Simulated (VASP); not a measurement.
The system is BaO.

```
Ba O
1.0
     4.75922    0.00000    0.00000
     0.00000    4.75922    0.00000
     0.00000    0.00000    3.95136
Ba O
2 2
Direct
  0.50000 0.00000 0.72754
  0.00000 0.50000 0.27246
  0.00000 0.00000 0.00000
  0.50000 0.50000 0.00000
```

The cell comes from a database or a generator and needn't be the stable form of this composition.

| Quantity | Value |
| --- | --- |
| Program | VASP 6.6.1 |
| Task | single point |
| Functional | PBE |
| Potentials or basis | VASP PAW PBE potentials, release 64 (Ba_sv, O) |
| Cutoff | 520 eV |
| k mesh | 6 × 6 × 7 |
| Occupations | fermi-dirac, width 0.05 eV |
| Spin | no spin polarisation |

On this cell: pressure 0.0 GPa; largest force 0.006 eV/Å; band gap on the k mesh 2.75 eV, indirect (least direct gap 2.82 eV).

The same run follows on a disturbed copy (atoms moved at random, drawn with an rms of 0.05 Å):

```xyz
4
Lattice="4.7592 0.0000 0.0000 0.0000 4.7592 0.0000 0.0000 0.0000 3.9514" Properties=species:S:1:pos:R:3 pbc="T T T"
Ba    2.4251   -0.0017    2.8598
Ba   -0.0607    2.3578    1.0221
O    -0.0434   -0.0125    0.0150
O     2.3935    2.3524   -0.0217
```

Question: What does the disturbed cell give?

Answer: The energy moves by +8.7 meV/atom; pressure 0.8 GPa; largest force 0.500 eV/Å; band gap on the k mesh 2.73 eV, indirect (least direct gap 2.79 eV).

Forces on the atoms (eV/Å):
```
Ba  -0.417 -0.102 -0.062
Ba   0.422  0.066  0.260
O    0.179 -0.029 -0.102
O   -0.184  0.064 -0.095
```

Stress tensor (GPa, compression positive):
```
0.51 0.02 1.12
0.02 1.01 0.23
1.12 0.23 0.89
```

Caveats: spin-orbit coupling is left out, which moves the levels of the heavy elements; an odd mesh through Γ misses points on the zone boundary, where band edges often lie.

Of two timed runs behind this (PBE single point; inputs of 4 atoms), the shorter took 45 s of wall time and the longer 2.7 min, on one MPI rank of Intel Xeon 6975P-C (Granite Rapids). Launch command: `mpirun -np 1 vasp_std > vasp.out`. The hosts were shared, so the times are rough.
